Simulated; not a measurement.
# PbO (Litharge) (P4/nmm): settings compared

The runs below take PbO (Litharge) through single point, with r2SCAN0 form with a typed share of exact exchange, r2SCAN0.

All numbers are computed with an electronic-structure code; they aren't measurements. Logs are shortened: lines on timing, memory, paths and dates and some standing lists are left out, and cuts for length are marked.

## 1. The structure

It takes space group P4/nmm (No. 129, tetragonal). The conventional cell has a = 3.990 Å, b = 3.990 Å, c = 5.010 Å, α = 90.00°, β = 90.00°, γ = 90.00°. Pb (site symmetry 4mm) has 4 O at 2.33 Å as nearest neighbours. O (site symmetry -4m2) has 4 Pb at 2.33 Å as nearest neighbours.

## 2. Single point, r2SCAN0 form with a typed share of exact exchange

The input, input.yaml:

```yaml
crystal:
  lattice:
    - [3.99, 0.0, 0.0]
    - [0.0, 3.99, 0.0]
    - [0.0, 0.0, 5.01]
  atoms:
    - { symbol: Pb, position: [0.5, 0.0, 0.76] }
    - { symbol: Pb, position: [0.0, 0.5, 0.24] }
    - { symbol: O, position: [0.5, 0.5, 0.0] }
    - { symbol: O, position: [0.0, 0.0, 0.0] }
hamiltonian:
  xc: r2scan
  pseudopotentials: { kind: paw }
kpoints:
  mp_grid: { grid: [4, 4, 3] }
scf:
  occupations: { method: fermi_dirac, width: 0.05 }
output:
  forces: true
  stress: true
  eigenvalues: true
  write_density: true
  write_potential: true
  elf: true
  volumetric_format: npy
```

Potentials or basis: built-in PAW.

Command:

```
dft run input.yaml --threads 2 --pin off --max-ram 5632MiB --backend cpu --events-out ev --progress --plain --runs-dir out
```

Standard output:

```text
Warning: RAYON_NUM_THREADS=2 ignored (pool sized by the plan → 2); use --threads N
Engine: dft, x86_64-unknown-linux-gnu
Pseudopotentials: kind: paw
Pseudopotential: Pb, paw, valence charge 14, recommended cutoff 500 eV (meta_gga), Pb.paw
Pseudopotential: O, paw, valence charge 6, recommended cutoff 500 eV (meta_gga), O.paw
Functional definition: r2SCAN
  parameter k0 = 0.174
  parameter k1 = 0.065
  parameter a1 = 4.9479
  exchange = r2scan_x(k0 = k0, k1 = k1, a1 = a1)
  correlation = r2scan_c
Crystal: 4 atoms, lattice volume = 79.760 Å³
Basis set: ecut = 500 eV, 2051 PW (Γ), exchange–correlation on 120×120×160 points (64 copies of the dense FFT grid, shifted against one another)
Bands: 24, of which v1, the nominal top of the filled ones, is band 20 counted from 1 (19 counted from 0)
Symmetry: 16 space group operations
Space group: P4/nmm (ITA 129), of the structure as read, at distance tolerance 4.3e-5 Å
k-points: 12 of 48
Non-local potential: Pb, projectors of the file, l = 0: 2, l = 1: 2, l = 2: 2, l = 3: 2
Non-local potential: O, projectors of the file, l = 0: 2, l = 1: 2, l = 2: 1
PAW form: soft (Blöchl's): semilocal exchange-correlation on the pseudo side does not see the compensation charge
PAW frozen core: Pb, regenerated for the run's functional (the file was generated under x = pbe(κ = 0.804, μ = 0.2195149727645171), c = pbe(β = 0.06672455060314922))
PAW frozen core: O, regenerated for the run's functional (the file was generated under x = pbe(κ = 0.804, μ = 0.2195149727645171), c = pbe(β = 0.06672455060314922))
PAW one-centre angular grid: Pb, 590 points (default); XC on 160 Gauss nodes
PAW one-centre angular grid: O, 302 points (default); XC on 160 Gauss nodes
Initial density: superposition of atomic densities (neutral atoms: chi_scale 0, normalization atom), corrected by the library's trained network
Initial wavefunctions: pseudopotential atomic-orbital guess
Functional: x = r2scan, c = r2scan; τ floored in thin density (d = 2e-4 eV/Å³)
SCF iter   1: F=—  HF=-24978.584044 eV  |F-HF|=—  |Δ(HF+E_count)|=         —  Δρ=9.35e-3  dr2=6.46e-2  dr2_τ=9.81e-2  ethr=1.77e-3  ⟨swp⟩=6.0  Hψ=1308  notcnv=0
preconditioner: auto → Resta (q_TF=auto, 2.432 Å⁻¹)  ε∞=3.6  [insulator: Δε(μ)=1.515 eV  Ē_g=16.186 eV  σ=0.050 eV  W_gap=1.00  n_scr=18 (ndim 8)  ℏωp=26.3 eV  f_vac=0.036  D(μ)=0.00/eV (n_scr^D=0)  ε∞_Penn≈3.6]
SCF iter   2: F=—  HF=-24978.639242 eV  |F-HF|=—  |Δ(HF+E_count)|=   5.52e-2  Δρ=4.94e-3  dr2=9.98e-3  dr2_τ=1.62e-3  ethr=1.61e-4  ⟨swp⟩=2.4  Hψ=679  notcnv=0
SCF iter   3: F=—  HF=-24978.639047 eV  |F-HF|=—  |Δ(HF+E_count)|=   1.95e-4  Δρ=1.62e-3  dr2=1.92e-3  dr2_τ=2.05e-4  ethr=2.49e-5  ⟨swp⟩=2.0  Hψ=511  notcnv=0
SCF iter   4: F=—  HF=-24978.639060 eV  |F-HF|=—  |Δ(HF+E_count)|=   1.32e-5  Δρ=5.58e-4  dr2=1.30e-4  dr2_τ=2.09e-5  ethr=4.80e-6  ⟨swp⟩=2.8  Hψ=489  notcnv=0
SCF iter   5: F=—  HF=-24978.639094 eV  |F-HF|=—  |Δ(HF+E_count)|=   3.39e-5  Δρ=1.38e-4  dr2=1.64e-5  dr2_τ=1.02e-6  ethr=3.25e-7  ⟨swp⟩=2.0  Hψ=384  notcnv=0
SCF iter   6: F=—  HF=-24978.639099 eV  |F-HF|=—  |Δ(HF+E_count)|=   4.31e-6  Δρ=2.09e-5  dr2=3.20e-7  dr2_τ=3.10e-8  ethr=4.09e-8  ⟨swp⟩=2.4  Hψ=447  notcnv=0
SCF iter   7: F=-24978.639099 eV  HF=-24978.639099 eV  |F-HF|=5.20e-8  |Δ(HF+E_count)|=   3.40e-7  Δρ=1.03e-5  dr2=9.79e-8  dr2_τ=4.82e-9  ethr=2.50e-10  ⟨swp⟩=11.8  Hψ=2283  notcnv=0
SCF 1 converged in 7 iterations: F = -24978.639099 eV  dr2 = 9.79e-8
SCF converged after 7 iterations
Free energy (F): -24978.639099 eV
Harris-Foulkes:  -24978.639099 eV  (|F-HF|=5.20e-8)
Internal energy: -24978.639099 eV  (E = F + TS)
E sigma→0 (E₀):  -24978.639099 eV
Entropy (-TS):   -0.000000 eV (-0.000 meV/atom)
Fermi energy:    8.950492 eV
--- Per-component energies (eV) ---
  E_band       = -131.759237
  E_kinetic    = 928.383438
  E_local      = -3101.267291  (includes V_loc(G=0)·N_el)
  E_nonlocal   = 799.064810
  E_hartree    = 1235.566032
  E_xc         = -562.155175
  E_vxc        = -499.718941  (∫ρ·V_xc dr)
  E_paw        = -21189.730097  (= ΣΔE_a)
  E_vpaw       = -763.872921  (= ΣTr[D̂ρ^β])
  E_aug_tail   = 0.002029  (compensation charges beyond the density's cutoff)
  E_vtau       = 34.513988  (kinetic-family band-sum trace: ∫τ·v_τ [+ j·A + Jᵃ·Aᵃ] dr)
  E_ewald      = -3090.369968
  E_core_change = 1.867123  (= ΣΔE_core)
  E_smearing   = -0.000000  (= −TS)
  E_closure    = 0.000000  (closes the sum)
  Σ components = -24978.639099   (vs F -24978.639099, Δ=0.00e0)
--- Forces (eV/Å), atoms counted from 1 ---
  atom   1  Pb     0.00000000     0.00000000     0.39592879
  atom   2  Pb     0.00000000     0.00000000    -0.39592879
  atom   3  O      0.00000000     0.00000000    -0.00000000
  atom   4  O      0.00000000     0.00000000     0.00000000
  max |Σ_I F_I| component: 0.00e0 eV/Å
--- Stress (GPa, compression-positive) ---
       -0.175087       0.000000       0.000000
        0.000000      -0.175087       0.000000
        0.000000       0.000000      -0.521034
  P = ⅓ Tr σ = -0.2904 GPa (-2.904 kbar)
--- Band table (eV; the first three rows and the last of 12) ---
  k-point 0: bands = ["-11.0738", "-10.4816", "-8.3448", "-8.3448", "-8.2854", "-8.2751", "-8.2060", "-8.1261", "-8.1222", "-8.1222", "-8.1100", "-6.9384", "1.0100", "1.3283", "3.9311", "3.9311", "6.4629", "6.5513", "6.5513", "8.2378", "11.0898", "14.1756", "14.1756", "14.2320"]
  k-point 1: bands = ["-11.0567", "-10.4704", "-8.3028", "-8.3028", "-8.3022", "-8.2484", "-8.1846", "-8.1710", "-8.1710", "-8.1425", "-8.1316", "-6.9246", "-0.3577", "3.3470", "4.0521", "4.0521", "6.4338", "6.5323", "6.5323", "7.5854", "10.6696", "12.8008", "12.8008", "13.1323"]
  k-point 2: bands = ["-10.9476", "-10.5357", "-8.3153", "-8.3141", "-8.2435", "-8.2431", "-8.2168", "-8.1428", "-8.1417", "-8.1344", "-7.9776", "-7.0872", "0.8169", "1.3255", "4.1791", "4.2981", "5.7111", "6.1462", "6.2530", "7.9797", "12.1529", "12.2277", "14.1938", "14.5132"]
  k-point 11: bands = ["-10.6720", "-10.6720", "-8.2405", "-8.2405", "-8.1727", "-8.1727", "-8.1631", "-8.1631", "-8.1369", "-8.1369", "-7.4003", "-7.4003", "0.0398", "0.0398", "4.4131", "4.4131", "6.0180", "6.0180", "7.1691", "7.1691", "11.0938", "11.0938", "14.3130", "14.3130"]
```

It took 4.5 s on 2 threads of AMD EPYC 7R43 (Zen 3), shared host; peak memory 0.54 GiB.

What came out:

```
Free energy            : -24978.6391 eV
Pressure               : -0.3 GPa
Largest force          : 0.396 eV/Å
Band gap on the k mesh : 1.46 eV, indirect (least direct gap 2.53 eV)
```

Forces on the atoms (eV/Å):
```
Pb   0.000  0.000  0.396
Pb   0.000  0.000 -0.396
O    0.000  0.000  0.000
O    0.000  0.000  0.000
```

Stress tensor (GPa, compression positive):
```
-0.18  0.00  0.00
 0.00 -0.18  0.00
 0.00  0.00 -0.52
```

Caveat: odd divisions of the mesh miss points on the zone boundary, where band edges often lie, so the gap on the mesh can be too wide; spin-orbit coupling is left out, which as a rule narrows the gap of such compounds by several tenths of an eV; the PAW data sets come from PBE, with cores solved anew for the run's functional, which leaves a small shift of forces and pressure.

## 3. Single point, r2SCAN0 form with a typed share of exact exchange

Changes to input.yaml since step 2:

```diff
@@ -11,3 +11,3 @@
 hamiltonian:
-  xc: r2scan
+  xc: { exchange: r2scan, correlation: r2scan, exx: { coeff: 0.1 } }
   pseudopotentials: { kind: paw }
@@ -21,5 +21 @@
   eigenvalues: true
-  write_density: true
-  write_potential: true
-  elf: true
-  volumetric_format: npy
```

Potentials or basis: built-in PAW.

Command:

```
dft run input.yaml --threads 2 --pin off --max-ram 5632MiB --backend cpu --events-out ev --progress --plain --runs-dir out
```

It took 57 s on 2 threads of AMD EPYC 7R43 (Zen 3), shared host; peak memory 1.5 GiB.

The run converged. Its results:

| Quantity | Value |
| --- | --- |
| Free energy | -24976.0931 eV |
| Pressure | -1.3 GPa |
| Largest force | 0.586 eV/Å |
| Band gap on the k mesh | 1.95 eV, indirect (least direct gap 3.19 eV) |

Forces on the atoms (eV/Å):
```
Pb   0.000  0.000  0.586
Pb   0.000  0.000 -0.586
O    0.000  0.000  0.000
O    0.000  0.000  0.000
```

Stress tensor (GPa, compression positive):
```
-1.25  0.00  0.00
 0.00 -1.25  0.00
 0.00  0.00 -1.35
```

Levels at points of the mesh, in eV from the valence-band top:
| k point | band 16 | band 17 | band 18 | band 19 | band 20 | band 21 | band 22 | band 23 | band 24 |
| --- | --- | --- | --- | --- | --- | --- | --- | --- | --- |
| (0.00, 0.00, 0.00) | -4.57 | -1.97 | -1.88 | -1.88 | 0.00 | 3.42 | 6.56 | 6.56 | 6.62 |
| (0.00, -0.50, 0.00) | -3.47 | -3.27 | -3.27 | -1.83 | -1.83 | 4.33 | 4.33 | 7.73 | 7.73 |
| (-0.50, -0.50, 0.00) | -3.71 | -1.83 | -1.83 | -1.24 | -1.24 | 1.95 | 1.95 | 6.24 | 6.24 |

Caveat: odd divisions of the mesh miss points on the zone boundary, where band edges often lie, so the gap on the mesh can be too wide; spin-orbit coupling is left out, which as a rule narrows the gap of such compounds by several tenths of an eV; the PAW data sets come from PBE, with cores solved anew for the run's functional, which leaves a small shift of forces and pressure; the thresholds are loose for stress. A k mesh can miss the band edges.

## 4. Single point, r2SCAN0 form with a typed share of exact exchange

Changes to input.yaml since step 3:

```diff
@@ -11,3 +11,3 @@
 hamiltonian:
-  xc: { exchange: r2scan, correlation: r2scan, exx: { coeff: 0.1 } }
+  xc: { exchange: r2scan, correlation: r2scan, exx: { coeff: 0.15 } }
   pseudopotentials: { kind: paw }
```

Command:

```
dft run input.yaml --threads 2 --pin off --max-ram 5632MiB --backend cpu --events-out ev --progress --plain --runs-dir out
```

Wall time 48 s (2 threads of AMD EPYC 7R43 (Zen 3), shared host); peak memory 1.5 GiB.

The run converged. Its results:

- Free energy: -24974.8317 eV
- Pressure: -1.8 GPa
- Largest force: 0.677 eV/Å
- Band gap on the k mesh: 2.20 eV, indirect (least direct gap 3.53 eV)

Forces on the atoms (eV/Å):
```
Pb   0.000  0.000  0.677
Pb   0.000  0.000 -0.677
O    0.000  0.000  0.000
O    0.000  0.000  0.000
```

Levels at points of the mesh, in eV from the valence-band top:
```
             k point  band 18  band 19  band 20  band 21  band 22  band 23
  (0.00, 0.00, 0.00)    -1.97    -1.97     0.00     3.71     6.87     6.87
 (0.00, -0.50, 0.00)    -3.39    -1.89    -1.89     4.62     4.62     8.07
(-0.50, -0.50, 0.00)    -1.87    -1.32    -1.32     2.20     2.20     6.53
```

Caveat: odd divisions of the mesh miss points on the zone boundary, where band edges often lie, so the gap on the mesh can be too wide; spin-orbit coupling is left out, which as a rule narrows the gap of such compounds by several tenths of an eV; the PAW data sets come from PBE, with cores solved anew for the run's functional, which leaves a small shift of forces and pressure; the thresholds are loose for stress. A k mesh can miss the band edges.

## 5. Single point, r2SCAN0

Changes to input.yaml since step 4:

```diff
@@ -11,3 +11,3 @@
 hamiltonian:
-  xc: { exchange: r2scan, correlation: r2scan, exx: { coeff: 0.15 } }
+  xc: { exchange: r2scan, correlation: r2scan, exx: { coeff: 0.25 } }
   pseudopotentials: { kind: paw }
```

Command:

```
dft run input.yaml --threads 2 --pin off --max-ram 5632MiB --backend cpu --events-out ev --progress --plain --runs-dir out
```

It took 53 s on 2 threads of AMD EPYC 7R43 (Zen 3), shared host; peak memory 1.5 GiB.

The run converged. Its results:

```
Free energy            : -24972.3312 eV
Pressure               : -2.7 GPa
Largest force          : 0.854 eV/Å
Band gap on the k mesh : 2.71 eV, indirect (least direct gap 4.22 eV)
```

Forces in eV/Å, atoms in the order of the input:
```
Pb   0.000  0.000  0.854
Pb   0.000  0.000 -0.854
O    0.000  0.000  0.000
O    0.000  0.000  0.000
```

Stress tensor (GPa, compression positive):
```
-2.80  0.00  0.00
 0.00 -2.80  0.00
 0.00  0.00 -2.52
```

Levels at points of the mesh, in eV from the valence-band top:
| k point | band 18 | band 19 | band 20 | band 21 | band 22 | band 23 |
| --- | --- | --- | --- | --- | --- | --- |
| (0.00, 0.00, 0.00) | -2.18 | -2.18 | 0.00 | 4.30 | 7.50 | 7.50 |
| (0.00, -0.50, 0.00) | -3.63 | -2.00 | -2.00 | 5.20 | 5.20 | 8.75 |
| (-0.50, -0.50, 0.00) | -1.94 | -1.51 | -1.51 | 2.71 | 2.71 | 7.12 |

Caveat: odd divisions of the mesh miss points on the zone boundary, where band edges often lie, so the gap on the mesh can be too wide; spin-orbit coupling is left out, which as a rule narrows the gap of such compounds by several tenths of an eV; the PAW data sets come from PBE, with cores solved anew for the run's functional, which leaves a small shift of forces and pressure; the thresholds are loose for stress. A k mesh can miss the band edges.

## 6. Overview

```csv
level,share of exact exchange,gap on the mesh (eV),pressure (GPa),largest force (eV/Å)
r2SCAN0 form with a typed share of exact exchange,0,1.46,-0.3,0.40
r2SCAN0 form with a typed share of exact exchange,0.1,1.95,-1.3,0.59
r2SCAN0 form with a typed share of exact exchange,0.15,2.20,-1.8,0.68
r2SCAN0,0.25,2.71,-2.7,0.85
```

Alike in all rows: task single point; potentials or basis built-in PAW; no spin polarisation; cell as given; k mesh 4 × 4 × 3; cutoff (eV) 500; smearing fermi-dirac 0.05 eV.

On the cell as given the gap runs from 1.46 eV (r2SCAN0 form with a typed share of exact exchange) to 2.71 eV (r2SCAN0). The pressure there spans -2.7 GPa (r2SCAN0) to -0.3 GPa (r2SCAN0 form with a typed share of exact exchange); a positive pressure means that this level wants a larger cell, a negative one a smaller.

Caveats: odd divisions of the mesh miss points on the zone boundary, where band edges often lie, so the gap on the mesh can be too wide; spin-orbit coupling is left out, which as a rule narrows the gap of such compounds by several tenths of an eV; the PAW data sets come from PBE, with cores solved anew for the run's functional, which leaves a small shift of forces and pressure; the thresholds are loose for stress (some runs).

Total energies depend on the potentials used, so only differences within one code and one set of settings carry meaning.
